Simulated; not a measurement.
YC2:

```
Y C
1.0
    -1.83855    1.83855    3.09410
     1.83855   -1.83855    3.09410
     1.83855    1.83855   -3.09410
Y C
1 2
Direct
  0.00000 0.00000 0.00000
  0.60490 0.60490 0.00000
  0.39510 0.39510 0.00000
```

Base run:

```yaml
Program: an electronic-structure code
Functional: r2SCAN
Potentials_or_basis: built-in PAW
Cutoff: 500 eV
Density_cutoff: 2000 eV
k_mesh: 10 × 10 × 10
Occupations: fermi-dirac, width 0.05 eV
Spin: no spin polarisation
Hubbard_terms: Y d U = 2 eV
```

Its results: band gap on the k mesh none (metal or under the smearing width); pressure 1.6 GPa; largest force 0.203 eV/Å.

Problem. The run is repeated on the same cell with these changes: hubbard terms from Y d U = 2 eV to Y d U = 1 eV. What comes out?

Solution. Band gap on the k mesh none (metal or under the smearing width); pressure 0.5 GPa; largest force 0.280 eV/Å.

Caveats: U without spin polarisation on a metal has little footing; the PAW data sets come from PBE, with cores solved anew for the run's functional, which leaves a small shift of forces and pressure; the U is typed as a test and isn't derived for this compound.

Not every run made on this cell is shown here.

Run times: of two timed runs behind this (r2SCAN+U band structure; inputs of 3 atoms), the shorter took 7.1 s of wall time and the longer 7.6 s, on 2 threads of Arm Neoverse V2. The hosts were shared with other jobs. The program was a development build.
